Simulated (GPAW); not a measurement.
# HfN (Fm-3m) in GPAW: further runs

Aim: see how the results for HfN move with the level of theory and the settings. Levels: revPBE, PBE+U. Tasks: equation of state, band structure.

Program: GPAW 26.7.0. These are calculated values, not measurements. Logs are shortened: lines on timing, memory, paths and dates and some standing lists are left out, and cuts for length are marked. The log counts tension as positive stress, the text compression.

## 1. The crystal as given

The structure is cubic, space group Fm-3m (No. 225). The conventional cell has a = 4.512 Å, b = 4.512 Å, c = 4.512 Å, α = 90.00°, β = 90.00°, γ = 90.00°. Around Hf (site symmetry m-3m) lie 6 N at 2.26 Å. N (site symmetry m-3m) is surrounded by 6 Hf at 2.26 Å.

## 2. Equation of state, revPBE

Contents of run.py:

```python
from ase import Atoms
from ase.eos import EquationOfState
from ase.io import Trajectory
from ase.units import GPa
from gpaw import GPAW, PW

atoms = Atoms(['Hf', 'N'],
              cell=[[0.0, 2.256, 2.256],
                    [2.256, 0.0, 2.256],
                    [2.256, 2.256, 0.0]],
              scaled_positions=[[0.0, 0.0, 0.0],
                                [0.5, 0.5, 0.5]],
              pbc=True)

traj = Trajectory('eos.traj', 'w')
volumes, energies = [], []
for x in [0.94, 0.96, 0.98, 1.0, 1.02, 1.04, 1.06]:
    a = atoms.copy()
    a.set_cell(atoms.cell * x**(1 / 3), scale_atoms=True)
    calc = GPAW(mode=PW(800),
                xc='revPBE',
                kpts={'size': (8, 8, 8), 'gamma': True},
                occupations={'name': 'fermi-dirac', 'width': 0.05},
                nbands=19,
                convergence={'density': 1e-05, 'energy': 1e-05},
                maxiter=150,
                txt=f'eos-{x:.2f}.txt')
    a.calc = calc
    energies.append(a.get_potential_energy(force_consistent=True))
    volumes.append(a.get_volume())
    p = -a.get_stress()[:3].mean() / GPa
    calc.write(f'eos-{x:.2f}.gpw')
    traj.write(a)
    print(f'{x:.2f} {volumes[-1]:10.4f} A^3 {energies[-1]:14.6f} eV {p:9.3f} GPa', flush=True)

v0, e0, B = EquationOfState(volumes, energies, eos='birchmurnaghan').fit()
print(f'V0 = {v0:.4f} A^3, E0 = {e0:.6f} eV, B0 = {B / GPa:.2f} GPa')
```

Potentials or basis: the program's PAW data sets (release 1.2.1) made for this functional, pw.

Command:

```console
$ OMP_NUM_THREADS=1 python run.py
```

The program printed:

```text
__  _  _
 | _ |_)|_||  |
 |__||  | ||/\| - 26.7.0

Input parameters:
  mode=PW(ecut=800.0),
  convergence={'density': 1e-05, 'energy': 1e-05},
  kpts=MonkhorstPack(size=(8, 8, 8), gamma=True),
  maxiter=150,
  nbands=19,
  occupations=Occupations(name='fermi-dirac', width=0.05),
  xc=XC(name='revPBE')

Diagonalizing LCAO Hamiltonian
Converting LCAO to pw mode

              N

       Hf

Atoms  # Å, Bohr magnetons
|   | symbol |        x |        y |        z |    initial magnetic moments |
|---|--------|----------|----------|----------|-----------------------------|
| 0 |     Hf | 0.000000 | 0.000000 | 0.000000 | ( 0.0000,  0.0000,  0.0000) |
| 1 |      N | 2.209946 | 2.209946 | 2.209946 | ( 0.0000,  0.0000,  0.0000) |

Unit cell  # Å
| periodic |        x |        y |        z |  lengths |    angles |
|----------|----------|----------|----------|----------|-----------|
|      yes | 0.000000 | 2.209946 | 2.209946 | 3.125336 | 60.000000 |
|      yes | 2.209946 | 0.000000 | 2.209946 | 3.125336 | 60.000000 |
|      yes | 2.209946 | 2.209946 | 0.000000 | 3.125336 | 60.000000 |

Number of symmetries: 48
Symmetry operations  # r_c * U_cc + t_c -> r_c
|    | kind |            matrix            |
|----|------|------------------------------|
|  0 |  σ   |  1, 0, 0,  1, 0,-1,  1,-1, 0 |
|  1 |  C2  |  1, 0, 0,  1,-1, 0,  1, 0,-1 |
|  2 |  E   |  1, 0, 0,  0, 1, 0,  0, 0, 1 |
|  3 |  σ   |  1, 0, 0,  0, 0, 1,  0, 1, 0 |
|  4 |  C4  |  1, 0,-1,  1, 0, 0,  1,-1, 0 |
|  5 |  S6  |  1, 0,-1,  1,-1, 0,  1, 0, 0 |
|  6 |  σ   |  1, 0,-1,  0, 1,-1,  0, 0,-1 |
|  7 |  C3  |  1, 0,-1,  0, 0,-1,  0, 1,-1 |
|  8 |  S6  |  1,-1, 0,  1, 0, 0,  1, 0,-1 |
|  9 |  C4  |  1,-1, 0,  1, 0,-1,  1, 0, 0 |
| 10 |  C3  |  1,-1, 0,  0,-1, 1,  0,-1, 0 |
| 11 |  σ   |  1,-1, 0,  0,-1, 0,  0,-1, 1 |
| 12 |  σ   |  0, 1, 0,  1, 0, 0,  0, 0, 1 |
| 13 |  C4  |  0, 1, 0,  0, 1,-1, -1, 1, 0 |
| 14 |  C3  |  0, 1, 0,  0, 0, 1,  1, 0, 0 |
| 15 |  S6  |  0, 1, 0, -1, 1, 0,  0, 1,-1 |
| 16 |  C2  |  0, 1,-1,  1, 0,-1,  0, 0,-1 |
| 17 |  σ   |  0, 1,-1,  0, 1, 0, -1, 1, 0 |
| 18 |  S4  |  0, 1,-1,  0, 0,-1,  1, 0,-1 |
| 19 |  C4  |  0, 1,-1, -1, 1, 0,  0, 1, 0 |
| 20 |  C3  |  0, 0, 1,  1, 0, 0,  0, 1, 0 |
| 21 |  σ   |  0, 0, 1,  0, 1, 0,  1, 0, 0 |
| 22 |  S6  |  0, 0, 1,  0,-1, 1, -1, 0, 1 |
| 23 |  C4  |  0, 0, 1, -1, 0, 1,  0,-1, 1 |
| 24 |  S4  |  0, 0,-1,  1, 0,-1,  0, 1,-1 |
| 25 |  C3  |  0, 0,-1,  0, 1,-1,  1, 0,-1 |
| 26 |  C2  |  0, 0,-1,  0,-1, 0, -1, 0, 0 |
| 27 |  S6  |  0, 0,-1, -1, 0, 0,  0,-1, 0 |
| 28 |  S4  |  0,-1, 1,  1,-1, 0,  0,-1, 0 |
| 29 |  C4  |  0,-1, 1,  0, 0, 1, -1, 0, 1 |
| 30 |  C2  |  0,-1, 1,  0,-1, 0,  1,-1, 0 |
| 31 |  σ   |  0,-1, 1, -1, 0, 1,  0, 0, 1 |
| 32 |  C3  |  0,-1, 0,  1,-1, 0,  0,-1, 1 |
| 33 |  S6  |  0,-1, 0,  0, 0,-1, -1, 0, 0 |
| 34 |  S4  |  0,-1, 0,  0,-1, 1,  1,-1, 0 |
| 35 |  C2  |  0,-1, 0, -1, 0, 0,  0, 0,-1 |
| 36 |  C2  | -1, 1, 0,  0, 1, 0,  0, 1,-1 |
| 37 |  S6  | -1, 1, 0,  0, 1,-1,  0, 1, 0 |
| 38 |  S4  | -1, 1, 0, -1, 0, 1, -1, 0, 0 |
| 39 |  C3  | -1, 1, 0, -1, 0, 0, -1, 0, 1 |
| 40 |  S6  | -1, 0, 1,  0, 0, 1,  0,-1, 1 |
| 41 |  C2  | -1, 0, 1,  0,-1, 1,  0, 0, 1 |
| 42 |  C3  | -1, 0, 1, -1, 1, 0, -1, 0, 0 |
| 43 |  S4  | -1, 0, 1, -1, 0, 0, -1, 1, 0 |
| 44 |  C2  | -1, 0, 0,  0, 0,-1,  0,-1, 0 |
| 45 |  i   | -1, 0, 0,  0,-1, 0,  0, 0,-1 |
| 46 |  σ   | -1, 0, 0, -1, 1, 0, -1, 0, 1 |
| 47 |  C2  | -1, 0, 0, -1, 0, 1, -1, 1, 0 |

BZ-sampling:
  Number of BZ points: 512
  Number of IBZ points: 29

  Monkhorst-Pack size: [8, 8, 8]
  Monkhorst-Pack shift: [0.0625, 0.0625, 0.0625]

K-points  # in reciprocal-cell coordinates
|     |                                coordinates |     weight |
|-----|--------------------------------------------|------------|
|   0 | (  0.00000000,   0.00000000,   0.00000000) | 0.00195312 |
|   1 | (  0.12500000,   0.12500000,   0.00000000) | 0.01171875 |
|   2 | (  0.12500000,   0.12500000,   0.12500000) | 0.01562500 |
|   3 | (  0.25000000,   0.12500000,   0.12500000) | 0.02343750 |
|   4 | (  0.25000000,   0.25000000,   0.00000000) | 0.01171875 |
|   5 | (  0.25000000,   0.25000000,   0.12500000) | 0.04687500 |
|   6 | (  0.25000000,   0.25000000,   0.25000000) | 0.01562500 |
|   7 | (  0.37500000,   0.25000000,  -0.37500000) | 0.04687500 |
|   8 | (  0.37500000,   0.25000000,   0.12500000) | 0.04687500 |
|   9 | (  0.37500000,   0.25000000,   0.25000000) | 0.04687500 |
| ... |                                            |            |
|  28 | (  0.50000000,   0.50000000,   0.50000000) | 0.00781250 |

Plane wave coefficients: 1124
Cutoff: 800.0 eV

Spin-components: 1 (collinear spins)
Bands:           19
Projectors:      11
Spin-degeneracy: 2
Datatype:        complex128

Parallelization:
  kpt:    1
  domain: 1
  band:   1

Density:
  Valence electrons: 17.0
  Components: 1
  Grid points: [21 21 21]
  Charge: 0.0  # |e|

Potential:
  Grid points: [21 21 21]

species:
  Hf:
    name:    Hafnium
    Z:       72.0
    valence: 12
    core:    60
    charge:  0.0  # [|e|]
    compensation charges:
      type: gauss
      rc: 0.41  # [Å]
      lmax: 2
    cutoffs:
      filter: 2.36  # [Å]
      core: 4.02  # [Å]
    projectors
    | kind |    occ | energy [eV] | rcut [Å] |
    |------|--------|-------------|----------|
    |   5s |  2.000 |     -66.818 |    1.397 |
    |   6s |  2.000 |      -5.050 |    1.397 |
    |   5p |  6.000 |     -35.584 |    1.307 |
    |   6p |  0.000 |      -1.383 |    1.307 |
    |   5d |  2.000 |      -2.651 |    1.334 |
    |    d |        |      24.560 |    1.334 |

    Using partial waves for Hf as LCAO basis

  N:
    name:    Nitrogen
    Z:       7.0
    valence: 5
    core:    2
    charge:  0.0  # [|e|]
    compensation charges:
      type: gauss
      rc: 0.18  # [Å]
      lmax: 2
    cutoffs:
      filter: 1.11  # [Å]
      core: 0.96  # [Å]
    projectors
    | kind |    occ | energy [eV] | rcut [Å] |
    |------|--------|-------------|----------|
    |   2s |  2.000 |     -18.619 |    0.603 |
    |   2p |  3.000 |      -7.035 |    0.529 |
    |    s |        |       8.592 |    0.603 |
    |    p |        |      20.177 |    0.529 |
    |    d |        |       0.000 |    0.577 |

    Using partial waves for N as LCAO basis

Reference energy: -411378.452205  # eV

eigensolver:
  PPCG
  Converge bands: occupied
  niter=2

density mixing:
  MSR1-Mixer
  Pratt-step length: 0.05
  Maximum mixing coefficient: 0.75
  Old densities: 10
  SVD Regularization: 0.005
  Good broyden scale: 1.0
  Trust region scale: 1.0
  Backstep threshold: 4.0
  History deletion threshold: 6.0
  Fourier metric: weight=20.0, sigma=0.015

occupation numbers:
  Fermi-Dirac:
    width: 0.0500  # eV

poisson solver:
  ecut: 6400.0  # eV

xc functional:
  name: revPBE with 2 nearest neighbor stencil

convergence criteria:
- Maximum integral of absolute [dens]ity change: 1e-05 electrons / valence electron
- Maximum [total energy] change in last 3 cyles: 1e-05 eV / valence electron
- Maximum integral of absolute [eigenst]ate change: 4e-08 eV^2 / valence electron
maximum number of iterations: 150

SCF iterations
|iter     | |      energy | eigst |  dens |
|---------|-|-------------|-------|-------|
|iter:   1| |  -20.082433 | +0.07 |       |
|iter:   2| |  -19.541287 | -2.41 | -0.91 |
|iter:   3| |  -18.245337 | -1.45 | -0.97 |
|iter:   4| |  -18.258356 | -3.15 | -1.64 |
|iter:   5| |  -18.269229 | -3.36 | -1.86 |
|iter:   6| |  -18.269167 | -5.46 | -3.00 |
|iter:   7| |  -18.269173c| -6.55 | -3.56 |
|iter:   8| |  -18.269175c| -7.31 | -4.10 |
|iter:   9| |  -18.269175c| -8.68c| -5.23c|

Converged in 9 steps
Energy contributions relative to reference atoms: (reference = -411378.452205)

Energy contributions:
  Kinetic:          37.373580
  Coulomb:         -35.064476
  Zero:             -0.210326
  External:          0.000000
  Xc:              -20.364624
  Entropy:          -0.006656
  Spinorbit:         0.000000
  ----------------------------
  Free energy:     -18.272503
  Extrapolated:    -18.269175

dipole moment: (-15.951785, -15.951785, -15.951785)  # |e|*Ang

Fermi level: 14.984
Eigenvalues  # (at kpt = [0.000, 0.000, 0.000])
| band index |      eig [eV] | occ [0-2] |
|------------|---------------|-----------|
|          0 |       -47.447 |     2.000 |
|        ... |               |           |
|          3 |       -16.012 |     2.000 |
|          4 |        -2.948 |     2.000 |
|          5 |        11.898 |     2.000 |
|          6 |        11.898 |     2.000 |
|          7 |        11.898 |     2.000 |
|          8 |        14.584 |     1.999 |
[... 8 lines left out ...]
|         17 |        40.795 |     0.000 |
|         18 |        42.787 |     0.000 |

No gap
No difference between direct/indirect transitions

Stress tensor  # eV/Ang^3
|         x |         y |         z |
|-----------|-----------|-----------|
| -0.202414 | -0.000000 | -0.000000 |
| -0.000000 | -0.202414 | -0.000000 |
| -0.000000 | -0.000000 | -0.202414 |

# Writing to eos-0.94.gpw (mode='')
```

Wall time 1.9 min (1 thread of Arm Neoverse V1, shared host); peak memory 0.22 GiB.

What came out:

```
Equilibrium volume                      : 11.95 Å³/atom
Bulk modulus                            : 259 GPa
Pressure derivative of the bulk modulus : 4.4
```

Energy against volume, from the lowest point:
| volume (Å³/atom) | energy (meV/atom) |
| --- | --- |
| 10.793 | 109.13 |
| 11.023 | 67.56 |
| 11.252 | 36.91 |
| 11.482 | 16.15 |
| 11.712 | 4.08 |
| 11.941 | 0.00 |
| 12.171 | 3.17 |

Spin-orbit coupling is left out, which matters for the levels of Hf. revPBE gives volumes clearly too large for solids.

## 3. Band structure, PBE+U

Contents of run.py:

```python
import spglib
from ase import Atoms
from ase.dft.bandgap import bandgap
from ase.io import read, write
from ase.units import GPa
from gpaw import GPAW, PW

atoms = read('HfN.cif')
cell, positions, numbers = spglib.find_primitive(
    (atoms.cell[:], atoms.get_scaled_positions(), atoms.numbers), symprec=1e-4)
atoms = Atoms(numbers, cell=cell, scaled_positions=positions, pbc=True)

calc = GPAW(mode=PW(800),
            xc='PBE',
            kpts={'size': (8, 8, 8), 'gamma': True},
            occupations={'name': 'fermi-dirac', 'width': 0.05},
            setups={'Hf': ':d,6.2'},
            nbands=19,
            convergence={'density': 1e-05, 'energy': 1e-05},
            maxiter=150,
            txt='gpaw.txt')
atoms.calc = calc
energy = atoms.get_potential_energy()
forces = atoms.get_forces()
stress = atoms.get_stress()
calc.write('gs.gpw')
write('result.traj', atoms)
print(f'Energy: {energy:.6f} eV')
print('Forces (eV/A):')
print(forces.round(4))
print('Stress (GPa):', (stress / GPa).round(3))
print('Fermi level:', round(calc.get_fermi_level(), 4), 'eV')
print(f'Gap: {bandgap(calc)[0]:.4f} eV, direct: {bandgap(calc, direct=True)[0]:.4f} eV')

path = atoms.cell.bandpath('GXWKGLUWLK,UX', npoints=80, eps=1e-4)
bs_calc = calc.fixed_density(kpts=path, symmetry='off', nbands=28,
                             convergence={'bands': 'CBM+6.0', 'eigenstates': 1e-6}, txt='bands.txt')
bs = bs_calc.band_structure()
bs.write('bs.json')
print(f'Gap on the path: {bandgap(bs_calc)[0]:.4f} eV')
```

Contents of HfN.cif:

```cif
data_HfN
_cell_length_a 4.51200000
_cell_length_b 4.51200000
_cell_length_c 4.51200000
_cell_angle_alpha 90.00000000
_cell_angle_beta 90.00000000
_cell_angle_gamma 90.00000000
_space_group_name_H-M_alt 'Fm-3m'
_space_group_name_Hall '-F 4 2 3'
_space_group_IT_number 225
loop_
_space_group_symop_operation_xyz
'x,y,z'
'-x,-y,-z'
'-y,x,z'
'y,-x,-z'
'-x,-y,z'
'x,y,-z'
'y,-x,z'
'-y,x,-z'
'x,-y,-z'
'-x,y,z'
'-y,-x,-z'
'y,x,z'
'-x,y,-z'
'x,-y,z'
'y,x,-z'
'-y,-x,z'
'z,x,y'
'-z,-x,-y'
'z,-y,x'
'-z,y,-x'
'z,-x,-y'
'-z,x,y'
'z,y,-x'
'-z,-y,x'
'-z,x,-y'
'z,-x,y'
'-z,-y,-x'
'z,y,x'
'-z,-x,y'
'z,x,-y'
'-z,y,x'
'z,-y,-x'
'y,z,x'
'-y,-z,-x'
'x,z,-y'
'-x,-z,y'
'-y,z,-x'
'y,-z,x'
'-x,z,y'
'x,-z,-y'
'-y,-z,x'
'y,z,-x'
'-x,-z,-y'
'x,z,y'
'y,-z,-x'
'-y,z,x'
'x,-z,y'
'-x,z,-y'
'x,y+1/2,z+1/2'
'-x,-y+1/2,-z+1/2'
'-y,x+1/2,z+1/2'
'y,-x+1/2,-z+1/2'
[... 63 lines left out ...]
'-z+1/2,y,-x+1/2'
'z+1/2,-x,-y+1/2'
'-z+1/2,x,y+1/2'
'z+1/2,y,-x+1/2'
'-z+1/2,-y,x+1/2'
'-z+1/2,x,-y+1/2'
'z+1/2,-x,y+1/2'
'-z+1/2,-y,-x+1/2'
'z+1/2,y,x+1/2'
'-z+1/2,-x,y+1/2'
'z+1/2,x,-y+1/2'
'-z+1/2,y,x+1/2'
'z+1/2,-y,-x+1/2'
'y+1/2,z,x+1/2'
'-y+1/2,-z,-x+1/2'
'x+1/2,z,-y+1/2'
'-x+1/2,-z,y+1/2'
'-y+1/2,z,-x+1/2'
'y+1/2,-z,x+1/2'
'-x+1/2,z,y+1/2'
'x+1/2,-z,-y+1/2'
'-y+1/2,-z,x+1/2'
'y+1/2,z,-x+1/2'
'-x+1/2,-z,-y+1/2'
'x+1/2,z,y+1/2'
'y+1/2,-z,-x+1/2'
'-y+1/2,z,x+1/2'
'x+1/2,-z,y+1/2'
'-x+1/2,z,-y+1/2'
'x+1/2,y+1/2,z'
'-x+1/2,-y+1/2,-z'
'-y+1/2,x+1/2,z'
'y+1/2,-x+1/2,-z'
'-x+1/2,-y+1/2,z'
'x+1/2,y+1/2,-z'
'y+1/2,-x+1/2,z'
'-y+1/2,x+1/2,-z'
'x+1/2,-y+1/2,-z'
'-x+1/2,y+1/2,z'
'-y+1/2,-x+1/2,-z'
'y+1/2,x+1/2,z'
'-x+1/2,y+1/2,-z'
'x+1/2,-y+1/2,z'
'y+1/2,x+1/2,-z'
'-y+1/2,-x+1/2,z'
'z+1/2,x+1/2,y'
'-z+1/2,-x+1/2,-y'
'z+1/2,-y+1/2,x'
'-z+1/2,y+1/2,-x'
'z+1/2,-x+1/2,-y'
'-z+1/2,x+1/2,y'
'z+1/2,y+1/2,-x'
'-z+1/2,-y+1/2,x'
'-z+1/2,x+1/2,-y'
'z+1/2,-x+1/2,y'
'-z+1/2,-y+1/2,-x'
'z+1/2,y+1/2,x'
'-z+1/2,-x+1/2,y'
'z+1/2,x+1/2,-y'
'-z+1/2,y+1/2,x'
'z+1/2,-y+1/2,-x'
'y+1/2,z+1/2,x'
'-y+1/2,-z+1/2,-x'
'x+1/2,z+1/2,-y'
'-x+1/2,-z+1/2,y'
'-y+1/2,z+1/2,-x'
'y+1/2,-z+1/2,x'
'-x+1/2,z+1/2,y'
'x+1/2,-z+1/2,-y'
'-y+1/2,-z+1/2,x'
'y+1/2,z+1/2,-x'
'-x+1/2,-z+1/2,-y'
'x+1/2,z+1/2,y'
'y+1/2,-z+1/2,-x'
'-y+1/2,z+1/2,x'
'x+1/2,-z+1/2,y'
'-x+1/2,z+1/2,-y'
loop_
_atom_site_label
_atom_site_type_symbol
_atom_site_symmetry_multiplicity
_atom_site_Wyckoff_symbol
_atom_site_fract_x
_atom_site_fract_y
_atom_site_fract_z
_atom_site_occupancy
Hf1 Hf 4 a 0.0000000000 0.0000000000 0.0000000000 1
N1 N 4 b 0.5000000000 0.0000000000 0.0000000000 1
```

Potentials or basis: GPAW PAW data sets (gpaw-data 1.2.1), pw.

Command:

```console
$ OMP_NUM_THREADS=1 python run.py
```

Wall time 41 s (1 thread of Arm Neoverse V1, shared host); peak memory 0.24 GiB.

The run converged. Its results:

```yaml
Free_energy: -13.8596 eV
Pressure: 33.2 GPa
Band_gap_along_the_path: none (metal or under the smearing width)
```

Levels at the corners of the path, in eV from the Fermi level:
```csv
point,band 6,band 7,band 8,band 9,band 10,band 11
Γ,-3.85,-3.85,-3.85,0.06,0.06,0.06
X,-6.55,-4.62,-4.62,-3.80,4.99,5.23
W,-6.82,-6.36,-6.36,1.11,1.11,6.14
K,-7.14,-6.52,-5.56,-0.96,4.04,5.29
Γ,-3.85,-3.85,-3.85,0.06,0.06,0.06
L,-9.76,-6.52,-6.52,3.06,3.41,4.45
U,-7.14,-6.52,-5.56,-0.96,4.04,5.29
W,-6.82,-6.36,-6.36,1.11,1.11,6.14
L,-9.76,-6.52,-6.52,3.06,3.41,4.45
K,-7.14,-6.52,-5.56,-0.96,4.04,5.29
U,-7.14,-6.52,-5.56,-0.96,4.04,5.29
X,-6.55,-4.62,-4.62,-3.80,4.99,5.23
```

Caveat: the pressure on the cell as given is tens of GPa; spin-orbit coupling is left out, which moves the levels of the heavy elements; U without spin polarisation on a metal has little footing.
